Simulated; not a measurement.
MgCd, space group R-3m, an all-electron equation of state

Program: an electronic-structure code, Python API.

Notebook, run cell by cell (the value of a cell's last expression is shown):

```python
import warnings

import dft
from ase.eos import EquationOfState
from ase.units import GPa
import numpy as np
```

```python
vectors0 = np.array([
    [1.612471, 0.93096, 4.8171],
    [-1.612471, 0.93096, 4.8171],
    [0.0, -1.861921, 4.8171],
])
sites = [
    ("Mg", (0.5, 0.5, 0.5)),
    ("Cd", (0.0, 0.0, 0.0)),
]


def crystal_on(cell):
    crystal = dft.Crystal(lattice=dft.Lattice.of(cell))
    for symbol, position in sites:
        crystal = crystal.atom(symbol, position)
    return crystal

warnings.simplefilter("ignore", dft.DeckWarning)
```

```python
volumes, energies = [], []
for scale in np.linspace(0.94, 1.06, 5):
    cell = vectors0 * scale ** (1 / 3)
    setup = (
        crystal_on(cell).calculation()
        .occupations("Marzari-Vanderbilt", width=0.05)
        .scf(tolerance=1e-10)
        .functional(dft.Functional.PBESOL)
        .kpoints(10, 10, 10)
        .pseudopotentials("all_electron", lapw=True)
    )
    r = setup.run().report
    volumes.append(abs(np.linalg.det(cell)) / len(sites))
    energies.append(r["free_energy_ev"] / len(sites))
    print(f"{scale:.3f} {volumes[-1]:9.4f} A^3/atom {energies[-1]:16.5f} eV/atom  (estimated basis error {1000 * r['lapw_basis_errors']['total_ev_per_atom']:.2f} meV/atom)")
v0, e0, bulk = EquationOfState(volumes, energies, eos="birchmurnaghan").fit()
print(f"V0 = {v0:.4f} A^3/atom, B0 = {bulk / GPa:.1f} GPa")
```

    0.940   20.3919 A^3/atom     -78802.40993 eV/atom  (estimated basis error 0.05 meV/atom)
    0.970   21.0427 A^3/atom     -78802.41516 eV/atom  (estimated basis error 0.04 meV/atom)
    1.000   21.6935 A^3/atom     -78802.41414 eV/atom  (estimated basis error 0.04 meV/atom)
    1.030   22.3443 A^3/atom     -78802.40781 eV/atom  (estimated basis error 0.04 meV/atom)
    1.060   22.9951 A^3/atom     -78802.39701 eV/atom  (estimated basis error 0.04 meV/atom)
    V0 = 21.2494 A^3/atom, B0 = 47.5 GPa

A third-order Birch-Murnaghan fit through the 5 points has its minimum at 21.25 Å³ an atom, 2.0 % below the typed cell, with a bulk modulus of 48 GPa and dB/dP = 4.5. From that minimum the energy rises by 5.5 meV an atom on the compressed side and 18.5 meV on the expanded side.

What to keep in mind:
- All-electron totals depend on functional, relativistic treatment and basis; only differences at equal settings carry meaning.
- Shape and fractional positions are held along the curve, so the bulk modulus is an upper value where they are free to relax.
- For a metal this k-point mesh is coarse: on a finer one energies can move by several to tens of meV an atom and pressures by half a GPa or more, differences at one mesh by less.
- The structure comes from a database of computed cells and needn't be a stable or known phase.
- Hardware and time: 2 min on 1 thread of Arm Neoverse V1 (shared host), peak memory 0.56 GiB.
